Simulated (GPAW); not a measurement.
LaC2, 3 atoms in the cell. Symmetry: I4/mmm, No. 139, tetragonal system. The conventional cell has a = 3.934 Å, b = 3.934 Å, c = 6.572 Å, α = 90.00°, β = 90.00°, γ = 90.00°. La (site symmetry 4/mmm) is surrounded by 10 C at 2.65 to 2.85 Å. C (site symmetry 4mm) has 1 C at 1.27 Å as nearest neighbours. 

| Quantity | Value |
| --- | --- |
| Program | GPAW 26.7.0 |
| Task | equation of state |
| Functional | PBE |
| Potentials or basis | GPAW PAW data sets (gpaw-data 1.2.1) |
| Cutoff | 800 eV |
| Basis | pw |
| k mesh | 10 × 10 × 10 |
| Occupations | fermi-dirac, width 0.05 eV |
| Spin | no spin polarisation |
| Maxiter | 150 |
| Eos scales | [0.94, 0.96, 0.98, 1.0, 1.02, 1.04, 1.06] |

Potentials or basis: GPAW PAW data sets (gpaw-data 1.2.1), pw.

Launch:

```bash
$ OMP_NUM_THREADS=1 python run.py
```

Hardware: 1 thread of Arm Neoverse V2, on a shared host.

Q: How long does it take, and how much memory?

A: Wall time 13 min on 1 thread of Arm Neoverse V2 (shared host), peak memory 0.63 GiB. Counts: scf iterations 70, plane waves 2479, bands 23, k points 102.
